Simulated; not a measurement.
## Formation energy of LaNiO₃

Method: PBE, scalar-relativistic; collinear spin; PAW, 420 eV, Γ-centred 6×6×6 mesh, 0.05 eV Gaussian smearing; PAW files: the program's generated set soft_2.

The chain of runs began from a cell as deposited in COD, expanded in volume.

It takes space group R-3c (No. 167, trigonal). Conventional cell: a = 5.504 Å, b = 5.504 Å, c = 13.109 Å, α = 90.00°, β = 90.00°, γ = 120.00°. La (site symmetry 32) has 9 O at 2.44 to 2.72 Å as nearest neighbours. Around Ni (site symmetry -3) lie 6 O at 1.95 Å. O (site symmetry 2) is surrounded by 2 Ni at 1.95 Å. (Neighbours are counted to 15 % beyond the shortest distance.)

The elements were computed in their standard states (gases as isolated molecules) with the same datasets, cutoff and functional. The compound's run is ferromagnetic, with site spin moments Ni 0.36 μB. Total energies depend on the potentials used, so only differences within one code and one set of settings carry meaning.

Energy of the relaxed cell (10 atoms, smearing extrapolated to zero): -27590.889 eV. Elements, in eV/atom: La -6250.096, Ni -5839.721, O -564.968.

What is the formation energy?

[-27590.889 − (2 × -6250.096 + 2 × -5839.721 + 6 × -564.968)] / 10 = -2.14 eV/atom, or -207 kJ per mole of atoms.

The value is for 0 K, without zero-point energy and without any correction for the binding of gas molecules. Uncorrected semilocal values for oxides, chalcogenides and halides often miss by tenths of an eV an atom. A negative value shows stability against the elements alone, not against other compounds or structures.

For elements this heavy, spin–orbit coupling would shift levels and gaps; it isn't included here. The run wasn't fully tested for a lower electronic state. Site moments are of spin, integrated over atomic spheres.

The run behind this (10 atoms in its input, 2 SCF iterations) took 40 s of wall time on 4 threads of Arm Neoverse V2, with a peak memory of 1.2 GiB. The command was `dft run input.yaml --threads 4 --pin off --max-ram 8192MiB --backend cpu --events-out ev --progress --plain --runs-dir out`. The host was shared with other jobs. The program was a development build.
